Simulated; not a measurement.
## Turning moments in FeSb2

System: FeSb2, a measured crystal structure (space group Pnnm); the cell holds 6 atoms. Source: COD entry 9012544; the sample's temperature and pressure aren't taken into account, and it need not be the stable phase.

```xyz
6
Lattice="5.8328 0.0000 0.0000 0.0000 6.5376 0.0000 0.0000 0.0000 3.1973" Properties=species:S:1:pos:R:3 pbc="T T T"
Fe    0.0000    0.0000    0.0000
Fe    2.9164    3.2688    1.5986
Sb    1.0983    2.3300    0.0000
Sb    4.7345    4.2076    0.0000
Sb    4.0147    0.9388    1.5986
Sb    1.8181    5.5988    1.5986
```

Atoms are numbered from 1 in the order listed.

These are results of DFT, PBE, PAW, plane waves, scalar-relativistic in a development build ahead of 0.2.0, not measurements.

| Item | Value |
| --- | --- |
| Plane-wave cutoff | 420 eV |
| k-point mesh | 3×3×6 (Γ-centred) |
| Occupations | Fermi–Dirac smearing, 0.1 eV |

Moments by site are taken inside atomic spheres; the rest lies between them.

The mesh is too coarse to rank close states of a metal with certainty: differences of some tens of meV/atom may change, at times in sign.

Spins are non-collinear (multicollinear form of the functional); moments are vectors (x, y, z) in μB. Without spin–orbit coupling a common rotation of all moments costs nothing, so only their relative directions matter.

With 8 runs in all, an end need not be the lowest state of the cell.

Command:
```sh
dft run input.yaml --threads 4 --pin off --max-ram 9216MiB --backend cpu --events-out ev --progress --plain --runs-dir out
```

Machine: 4 threads of Arm Neoverse V2, on a shared host.

A converged run took 20 to 46 s.

Start Fe1 (-3.69, 1.05, -1.12), Fe2 (3.40, -0.57, -2.03); moments in random directions, preconditioner LDOS. What happens?

It converges in 21 iterations: sizes Fe1 1.16, Fe2 1.16 μB (collinear, opposed), net moment 0.00 μB, no gap; the program warns that the starting moments weren't kept; none of the 8 converged runs lies measurably lower.

Start Fe1 (0.00, 0.00, 4.00), Fe2 (0.00, 0.00, 4.00); parallel moments along z. What happens?

It converges in 20 iterations: sizes Fe1 0.72, Fe2 0.72 μB (all parallel), net moment 1.14 μB, no gap; 5.3 meV/atom above the lowest of 8 converged runs.
